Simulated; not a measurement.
**GaP: do energies and stresses tell the same story?**

Theory: DFT r2SCAN, scalar-relativistic, plane waves, PAW.

Cutoff 500 eV; k points 12×12×4 on the computed 4-atom cell (Γ-centred); Gaussian smearing, width 0.02 eV; no spin polarisation.

Relaxed cell: P6_3mc, a = 3.842 Å, b = 3.842 Å, c = 6.337 Å, α = 90.00°, β = 90.00°, γ = 120.00°, 4 atoms in the primitive cell. This wurtzite form isn't the usual stable structure of the compound.

Energies at zero smearing and pressures from the stress tensor, at volumes with shape and atoms relaxed:
```
V (Å³/atom) E − E(first) (meV/atom) P (GPa)
     19.033                     0.00     6.21
     19.641                   -17.03     2.87
     20.248                   -22.35     0.02
     20.856                   -17.70    -2.40
     21.463                    -4.58    -4.46
```

Question: Check P = −dE/dV between neighbouring volumes, and get the bulk modulus from the pressures alone.

Answer: With 1 eV/Å³ = 160.2 GPa:
| middle V (Å³/atom) | −ΔE/ΔV (GPa) | mean P (GPa) |
| --- | --- | --- |
| 19.337 | 4.492 | 4.538 |
| 19.945 | 1.403 | 1.442 |
| 20.552 | -1.227 | -1.193 |
| 21.159 | -3.461 | -3.433 |

The two differ by 0.05 GPa at most. The mean of two end pressures misses the average over a step by about ΔV² P″/12, up to 0.04 GPa here; with that taken off 0.00 GPa remains. Around V = 20.248 Å³/atom, the two neighbours give B = −V ΔP/ΔV = 20.248 × 5.27 / 1.215 = 87.8 GPa, against B0 = 87.3 GPa from the Birch–Murnaghan fit of the energies.

Wall time of the runs with 4 atoms in the input, where recorded: r2SCAN cell relaxation, 32 s on one thread of Intel Xeon 6975P-C (Granite Rapids); r2SCAN fixed-volume relaxation (4 runs), 53 to 80 s each on one thread of Arm Neoverse V1; r2SCAN single point, 2.4 min on one thread of Arm Neoverse V1. This isn't a like-for-like benchmark. The hosts were shared with other jobs. The program was a development build.
